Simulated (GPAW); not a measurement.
# YSb (Fm-3m) in GPAW: notebook

One crystal, YSb, is run at these levels: revPBE, BLYP; tasks: band structure.

Program: GPAW 26.7.0. These are calculated values, not measurements. Logs are shortened: lines on timing, memory, paths and dates and some standing lists are left out, and cuts for length are marked. The log counts tension as positive stress, the text compression.

**1. The structure**

The structure is cubic, space group Fm-3m (No. 225). Conventional cell: a = 6.190 Å, b = 6.190 Å, c = 6.190 Å, α = 90.00°, β = 90.00°, γ = 90.00°. Around Sb (site symmetry m-3m) lie 6 Y at 3.10 Å. Around Y (site symmetry m-3m) lie 6 Sb at 3.10 Å.

**2. Band structure, revPBE**

File run.py:

```python
from ase import Atoms
from ase.dft.bandgap import bandgap
from ase.io import write
from ase.units import GPa
from gpaw import GPAW, PW

atoms = Atoms(['Sb', 'Y'],
              cell=[[0.0, 3.095, 3.095],
                    [3.095, 0.0, 3.095],
                    [3.095, 3.095, 0.0]],
              scaled_positions=[[0.0, 0.0, 0.0],
                                [0.5, 0.5, 0.5]],
              pbc=True)

calc = GPAW(mode=PW(600),
            xc='revPBE',
            kpts={'size': (8, 8, 8), 'gamma': True},
            occupations={'name': 'fermi-dirac', 'width': 0.05},
            nbands=24,
            convergence={'density': 1e-05, 'energy': 1e-05},
            maxiter=150,
            txt='gpaw.txt')
atoms.calc = calc
energy = atoms.get_potential_energy()
forces = atoms.get_forces()
stress = atoms.get_stress()
calc.write('gs.gpw')
write('result.traj', atoms)
print(f'Energy: {energy:.6f} eV')
print('Forces (eV/A):')
print(forces.round(4))
print('Stress (GPa):', (stress / GPa).round(3))
print('Fermi level:', round(calc.get_fermi_level(), 4), 'eV')
print(f'Gap: {bandgap(calc)[0]:.4f} eV, direct: {bandgap(calc, direct=True)[0]:.4f} eV')

path = atoms.cell.bandpath('GXWKGLUWLK,UX', npoints=60, eps=1e-4)
bs_calc = calc.fixed_density(kpts=path, symmetry='off', nbands=37,
                             convergence={'bands': 'CBM+6.0', 'eigenstates': 1e-6}, txt='bands.txt')
bs = bs_calc.band_structure()
bs.write('bs.json')
print(f'Gap on the path: {bandgap(bs_calc)[0]:.4f} eV')
```

Potentials or basis: the program's PAW data sets (release 1.2.1) made for this functional, pw.

Launch:

```console
$ OMP_NUM_THREADS=1 python run.py
```

gpaw.txt:

```text
__  _  _
 | _ |_)|_||  |
 |__||  | ||/\| - 26.7.0

Input parameters:
  mode=PW(ecut=600.0),
  convergence={'density': 1e-05, 'energy': 1e-05},
  kpts=MonkhorstPack(size=(8, 8, 8), gamma=True),
  maxiter=150,
  nbands=24,
  occupations=Occupations(name='fermi-dirac', width=0.05),
  xc=XC(name='revPBE')

Diagonalizing LCAO Hamiltonian
Converting LCAO to pw mode

                Y

       Sb

Atoms  # Å, Bohr magnetons
|   | symbol |        x |        y |        z |    initial magnetic moments |
|---|--------|----------|----------|----------|-----------------------------|
| 0 |     Sb | 0.000000 | 0.000000 | 0.000000 | ( 0.0000,  0.0000,  0.0000) |
| 1 |      Y | 3.095000 | 3.095000 | 3.095000 | ( 0.0000,  0.0000,  0.0000) |

Unit cell  # Å
| periodic |        x |        y |        z |  lengths |    angles |
|----------|----------|----------|----------|----------|-----------|
|      yes | 0.000000 | 3.095000 | 3.095000 | 4.376991 | 60.000000 |
|      yes | 3.095000 | 0.000000 | 3.095000 | 4.376991 | 60.000000 |
|      yes | 3.095000 | 3.095000 | 0.000000 | 4.376991 | 60.000000 |

Number of symmetries: 48
Symmetry operations  # r_c * U_cc + t_c -> r_c
|    | kind |            matrix            |
|----|------|------------------------------|
|  0 |  σ   |  1, 0, 0,  1, 0,-1,  1,-1, 0 |
|  1 |  C2  |  1, 0, 0,  1,-1, 0,  1, 0,-1 |
|  2 |  E   |  1, 0, 0,  0, 1, 0,  0, 0, 1 |
|  3 |  σ   |  1, 0, 0,  0, 0, 1,  0, 1, 0 |
|  4 |  C4  |  1, 0,-1,  1, 0, 0,  1,-1, 0 |
|  5 |  S6  |  1, 0,-1,  1,-1, 0,  1, 0, 0 |
|  6 |  σ   |  1, 0,-1,  0, 1,-1,  0, 0,-1 |
|  7 |  C3  |  1, 0,-1,  0, 0,-1,  0, 1,-1 |
|  8 |  S6  |  1,-1, 0,  1, 0, 0,  1, 0,-1 |
|  9 |  C4  |  1,-1, 0,  1, 0,-1,  1, 0, 0 |
| 10 |  C3  |  1,-1, 0,  0,-1, 1,  0,-1, 0 |
| 11 |  σ   |  1,-1, 0,  0,-1, 0,  0,-1, 1 |
| 12 |  σ   |  0, 1, 0,  1, 0, 0,  0, 0, 1 |
| 13 |  C4  |  0, 1, 0,  0, 1,-1, -1, 1, 0 |
| 14 |  C3  |  0, 1, 0,  0, 0, 1,  1, 0, 0 |
| 15 |  S6  |  0, 1, 0, -1, 1, 0,  0, 1,-1 |
| 16 |  C2  |  0, 1,-1,  1, 0,-1,  0, 0,-1 |
| 17 |  σ   |  0, 1,-1,  0, 1, 0, -1, 1, 0 |
| 18 |  S4  |  0, 1,-1,  0, 0,-1,  1, 0,-1 |
| 19 |  C4  |  0, 1,-1, -1, 1, 0,  0, 1, 0 |
| 20 |  C3  |  0, 0, 1,  1, 0, 0,  0, 1, 0 |
| 21 |  σ   |  0, 0, 1,  0, 1, 0,  1, 0, 0 |
| 22 |  S6  |  0, 0, 1,  0,-1, 1, -1, 0, 1 |
| 23 |  C4  |  0, 0, 1, -1, 0, 1,  0,-1, 1 |
| 24 |  S4  |  0, 0,-1,  1, 0,-1,  0, 1,-1 |
| 25 |  C3  |  0, 0,-1,  0, 1,-1,  1, 0,-1 |
| 26 |  C2  |  0, 0,-1,  0,-1, 0, -1, 0, 0 |
| 27 |  S6  |  0, 0,-1, -1, 0, 0,  0,-1, 0 |
| 28 |  S4  |  0,-1, 1,  1,-1, 0,  0,-1, 0 |
| 29 |  C4  |  0,-1, 1,  0, 0, 1, -1, 0, 1 |
| 30 |  C2  |  0,-1, 1,  0,-1, 0,  1,-1, 0 |
| 31 |  σ   |  0,-1, 1, -1, 0, 1,  0, 0, 1 |
| 32 |  C3  |  0,-1, 0,  1,-1, 0,  0,-1, 1 |
| 33 |  S6  |  0,-1, 0,  0, 0,-1, -1, 0, 0 |
| 34 |  S4  |  0,-1, 0,  0,-1, 1,  1,-1, 0 |
| 35 |  C2  |  0,-1, 0, -1, 0, 0,  0, 0,-1 |
| 36 |  C2  | -1, 1, 0,  0, 1, 0,  0, 1,-1 |
| 37 |  S6  | -1, 1, 0,  0, 1,-1,  0, 1, 0 |
| 38 |  S4  | -1, 1, 0, -1, 0, 1, -1, 0, 0 |
| 39 |  C3  | -1, 1, 0, -1, 0, 0, -1, 0, 1 |
| 40 |  S6  | -1, 0, 1,  0, 0, 1,  0,-1, 1 |
| 41 |  C2  | -1, 0, 1,  0,-1, 1,  0, 0, 1 |
| 42 |  C3  | -1, 0, 1, -1, 1, 0, -1, 0, 0 |
| 43 |  S4  | -1, 0, 1, -1, 0, 0, -1, 1, 0 |
| 44 |  C2  | -1, 0, 0,  0, 0,-1,  0,-1, 0 |
| 45 |  i   | -1, 0, 0,  0,-1, 0,  0, 0,-1 |
| 46 |  σ   | -1, 0, 0, -1, 1, 0, -1, 0, 1 |
| 47 |  C2  | -1, 0, 0, -1, 0, 1, -1, 1, 0 |

BZ-sampling:
  Number of BZ points: 512
  Number of IBZ points: 29

  Monkhorst-Pack size: [8, 8, 8]
  Monkhorst-Pack shift: [0.0625, 0.0625, 0.0625]

K-points  # in reciprocal-cell coordinates
|     |                                coordinates |     weight |
|-----|--------------------------------------------|------------|
|   0 | (  0.00000000,   0.00000000,   0.00000000) | 0.00195312 |
|   1 | (  0.12500000,   0.12500000,   0.00000000) | 0.01171875 |
|   2 | (  0.12500000,   0.12500000,   0.12500000) | 0.01562500 |
|   3 | (  0.25000000,   0.12500000,   0.12500000) | 0.02343750 |
|   4 | (  0.25000000,   0.25000000,   0.00000000) | 0.01171875 |
|   5 | (  0.25000000,   0.25000000,   0.12500000) | 0.04687500 |
|   6 | (  0.25000000,   0.25000000,   0.25000000) | 0.01562500 |
|   7 | (  0.37500000,   0.25000000,  -0.37500000) | 0.04687500 |
|   8 | (  0.37500000,   0.25000000,   0.12500000) | 0.04687500 |
|   9 | (  0.37500000,   0.25000000,   0.25000000) | 0.04687500 |
| ... |                                            |            |
|  28 | (  0.50000000,   0.50000000,   0.50000000) | 0.00781250 |

Plane wave coefficients: 2006
Cutoff: 600.0 eV

Spin-components: 1 (collinear spins)
Bands:           24
Projectors:      12
Spin-degeneracy: 2
Datatype:        complex128

Parallelization:
  kpt:    1
  domain: 1
  band:   1

Density:
  Valence electrons: 26.0
  Components: 1
  Grid points: [25 25 25]
  Charge: 0.0  # |e|

Potential:
  Grid points: [25 25 25]

species:
  Sb:
    name:    Antimony
    Z:       51.0
    valence: 15
    core:    36
    charge:  0.0  # [|e|]
    compensation charges:
      type: gauss
      rc: 0.36  # [Å]
      lmax: 2
    cutoffs:
      filter: 2.23  # [Å]
      core: 2.23  # [Å]
    projectors
    | kind |    occ | energy [eV] | rcut [Å] |
    |------|--------|-------------|----------|
    |   5s |  2.000 |     -12.751 |    1.154 |
    |   5p |  3.000 |      -4.783 |    1.233 |
    |   4d | 10.000 |     -33.492 |    1.196 |
    |    s |        |      14.460 |    1.154 |
    |    p |        |      22.428 |    1.233 |
    |    d |        |      -6.280 |    1.196 |

    Using partial waves for Sb as LCAO basis

  Y:
    name:    Yttrium
    Z:       39.0
    valence: 11
    core:    28
    charge:  0.0  # [|e|]
    compensation charges:
      type: gauss
      rc: 0.40  # [Å]
      lmax: 2
    cutoffs:
      filter: 2.39  # [Å]
      core: 1.70  # [Å]
    projectors
    | kind |    occ | energy [eV] | rcut [Å] |
    |------|--------|-------------|----------|
    |   4s |  2.000 |     -47.980 |    1.328 |
    |   5s |  2.000 |      -4.063 |    1.328 |
    |   4p |  6.000 |     -27.930 |    1.318 |
    |   5p |  0.000 |      -1.433 |    1.318 |
    |   4d |  1.000 |      -2.485 |    1.286 |
    |    d |        |      24.727 |    1.286 |

    Using partial waves for Y as LCAO basis

Reference energy: -268384.533729  # eV

eigensolver:
  PPCG
  Converge bands: occupied
  niter=2

density mixing:
  MSR1-Mixer
  Pratt-step length: 0.05
  Maximum mixing coefficient: 0.75
  Old densities: 10
  SVD Regularization: 0.005
  Good broyden scale: 1.0
  Trust region scale: 1.0
  Backstep threshold: 4.0
  History deletion threshold: 6.0
  Fourier metric: weight=20.0, sigma=0.015

occupation numbers:
  Fermi-Dirac:
    width: 0.0500  # eV

poisson solver:
  ecut: 4800.0  # eV

xc functional:
  name: revPBE with 2 nearest neighbor stencil

convergence criteria:
[... 6 lines left out ...]
|iter     | |      energy | eigst |  dens |
|---------|-|-------------|-------|-------|
|iter:   1| |  -11.004121 | +0.08 |       |
|iter:   2| |  -10.974256 | -2.33 | -1.34 |
|iter:   3| |  -10.878954 | -2.20 | -1.38 |
|iter:   4| |  -10.889453 | -3.34 | -1.92 |
|iter:   5| |  -10.892417 | -3.64 | -2.27 |
|iter:   6| |  -10.892493 | -4.87 | -3.04 |
|iter:   7| |  -10.892497c| -6.10 | -3.86 |
|iter:   8| |  -10.892497c| -7.49c| -4.62 |
|iter:   9| |  -10.892497c| -7.88c| -5.22c|

Converged in 9 steps
Energy contributions relative to reference atoms: (reference = -268384.533729)

Energy contributions:
  Kinetic:           2.455368
  Coulomb:          -3.049766
  Zero:             -0.019876
  External:          0.000000
  Xc:              -10.276995
  Entropy:          -0.002456
  Spinorbit:         0.000000
  ----------------------------
  Free energy:     -10.893725
  Extrapolated:    -10.892497

dipole moment: (-22.333625, -22.333625, -22.333625)  # |e|*Ang

Fermi level: 6.876
Eigenvalues  # (at kpt = [0.000, 0.000, 0.000])
| band index |      eig [eV] | occ [0-2] |
|------------|---------------|-----------|
|          0 |       -36.059 |     2.000 |
|        ... |               |           |
|          2 |       -21.134 |     2.000 |
|          3 |       -21.108 |     2.000 |
|          4 |       -21.108 |     2.000 |
|          5 |       -21.108 |     2.000 |
|          6 |       -16.035 |     2.000 |
|          7 |       -16.035 |     2.000 |
[... 8 lines left out ...]
|         16 |         8.580 |     0.000 |
|         17 |         8.580 |     0.000 |
|        ... |               |           |
|         23 |        18.492 |     0.000 |

No gap
No difference between direct/indirect transitions

Forces  # eV/Ang
|       x |        y |        z |
|---------|----------|----------|
| 0.00000 | -0.00000 | -0.00000 |  # Sb   0
| 0.00000 | -0.00000 | -0.00000 |  # Y    1

Stress tensor  # eV/Ang^3
|         x |         y |         z |
|-----------|-----------|-----------|
| -0.009143 | -0.000000 | -0.000000 |
| -0.000000 | -0.009143 | -0.000000 |
| -0.000000 | -0.000000 | -0.009143 |

# Writing to gs.gpw (mode='')
```

It took 34 s on 1 thread of Intel Xeon Platinum 8488C (Sapphire Rapids), shared host; peak memory 0.31 GiB.

Results:

```
Free energy             : -10.8937 eV
Pressure                : 1.5 GPa
Band gap along the path : none (metal or under the smearing width)
```

Levels at the corners of the path, in eV from the Fermi level:
| point | band 10 | band 11 | band 12 | band 13 | band 14 | band 15 | band 16 | band 17 |
| --- | --- | --- | --- | --- | --- | --- | --- | --- |
| Γ | -9.80 | 0.73 | 0.73 | 0.73 | 1.14 | 1.14 | 1.14 | 1.70 |
| X | -8.64 | -2.89 | -0.74 | -0.74 | -0.39 | 2.52 | 2.97 | 3.60 |
| W | -8.44 | -2.40 | -2.40 | -2.21 | 2.37 | 2.37 | 2.80 | 3.60 |
| K | -8.47 | -2.67 | -2.64 | -1.33 | 1.09 | 3.18 | 3.53 | 3.60 |
| Γ | -9.80 | 0.73 | 0.73 | 0.73 | 1.14 | 1.14 | 1.14 | 1.70 |
| L | -8.36 | -4.16 | -1.76 | -1.76 | 2.94 | 2.94 | 3.20 | 3.38 |
| U | -8.47 | -2.67 | -2.64 | -1.33 | 1.09 | 3.18 | 3.53 | 3.60 |
| W | -8.44 | -2.40 | -2.40 | -2.21 | 2.37 | 2.37 | 2.80 | 3.60 |
| L | -8.36 | -4.16 | -1.76 | -1.76 | 2.94 | 2.94 | 3.20 | 3.38 |
| K | -8.47 | -2.67 | -2.64 | -1.33 | 1.09 | 3.18 | 3.53 | 3.60 |
| U | -8.47 | -2.67 | -2.64 | -1.33 | 1.09 | 3.18 | 3.53 | 3.60 |
| X | -8.64 | -2.89 | -0.74 | -0.74 | -0.39 | 2.52 | 2.97 | 3.60 |

Caveat: spin-orbit coupling is left out, which moves the levels of the heavy elements.

**3. Band structure, BLYP**

File run.py:

```python
from ase.dft.bandgap import bandgap
from ase.io import read, write
from ase.units import GPa
from gpaw import GPAW, PW, setup_paths

setup_paths.insert(0, '.')

atoms = read('YSb.xyz')

calc = GPAW(mode=PW(600),
            xc='BLYP',
            kpts={'size': (8, 8, 8), 'gamma': True},
            occupations={'name': 'fermi-dirac', 'width': 0.05},
            nbands=24,
            convergence={'density': 1e-05, 'energy': 1e-05},
            eigensolver='davidson',
            maxiter=150,
            txt='gpaw.txt')
atoms.calc = calc
energy = atoms.get_potential_energy()
forces = atoms.get_forces()
stress = atoms.get_stress()
calc.write('gs.gpw')
write('result.traj', atoms)
print(f'Energy: {energy:.6f} eV')
print('Forces (eV/A):')
print(forces.round(4))
print('Stress (GPa):', (stress / GPa).round(3))
print('Fermi level:', round(calc.get_fermi_level(), 4), 'eV')
print(f'Gap: {bandgap(calc)[0]:.4f} eV, direct: {bandgap(calc, direct=True)[0]:.4f} eV')

path = atoms.cell.bandpath('GXWKGLUWLK,UX', npoints=100, eps=1e-4)
bs_calc = calc.fixed_density(kpts=path, symmetry='off', nbands=37,
                             convergence={'bands': 'CBM+6.0', 'eigenstates': 1e-6}, txt='bands.txt')
bs = bs_calc.band_structure()
bs.write('bs.json')
print(f'Gap on the path: {bandgap(bs_calc)[0]:.4f} eV')
```

File YSb.xyz:

```xyz
2
Lattice="0.0000000000 3.0950000000 3.0950000000 3.0950000000 0.0000000000 3.0950000000 3.0950000000 3.0950000000 0.0000000000" Properties=species:S:1:pos:R:3 pbc="T T T"
Sb     0.0000000000      0.0000000000      0.0000000000
Y      3.0950000000      3.0950000000      3.0950000000
```

Potentials or basis: PAW data sets generated in the run's folder for this functional, pw.

Launch:

```console
$ gpaw-setup -f BLYP Sb Y
$ OMP_NUM_THREADS=1 python run.py
```

It took 57 s on 1 thread of Intel Xeon Platinum 8488C (Sapphire Rapids), shared host; peak memory 0.36 GiB.

Results (log left out):

| Property | Result |
| --- | --- |
| Free energy | -9.8658 eV |
| Pressure | 3.2 GPa |
| Band gap along the path | none (metal or under the smearing width) |

Levels at the corners of the path, in eV from the Fermi level:
| point | band 10 | band 11 | band 12 | band 13 | band 14 | band 15 | band 16 | band 17 |
| --- | --- | --- | --- | --- | --- | --- | --- | --- |
| Γ | -9.83 | 0.69 | 0.69 | 0.69 | 1.15 | 1.15 | 1.15 | 1.66 |
| X | -8.75 | -2.75 | -0.71 | -0.71 | -0.26 | 2.43 | 2.98 | 3.46 |
| W | -8.55 | -2.28 | -2.28 | -2.20 | 2.34 | 2.34 | 2.75 | 3.46 |
| K | -8.58 | -2.56 | -2.54 | -1.33 | 1.14 | 3.07 | 3.46 | 3.48 |
| Γ | -9.83 | 0.69 | 0.69 | 0.69 | 1.15 | 1.15 | 1.15 | 1.66 |
| L | -8.45 | -4.05 | -1.78 | -1.78 | 2.83 | 2.83 | 3.11 | 3.69 |
| U | -8.58 | -2.56 | -2.54 | -1.33 | 1.14 | 3.07 | 3.46 | 3.48 |
| W | -8.55 | -2.28 | -2.28 | -2.20 | 2.34 | 2.34 | 2.75 | 3.46 |
| L | -8.45 | -4.05 | -1.78 | -1.78 | 2.83 | 2.83 | 3.11 | 3.69 |
| K | -8.58 | -2.56 | -2.54 | -1.33 | 1.14 | 3.07 | 3.46 | 3.48 |
| U | -8.58 | -2.56 | -2.54 | -1.33 | 1.14 | 3.07 | 3.46 | 3.48 |
| X | -8.75 | -2.75 | -0.71 | -0.71 | -0.26 | 2.43 | 2.98 | 3.46 |

Caveat: spin-orbit coupling is left out, which moves the levels of the heavy elements.
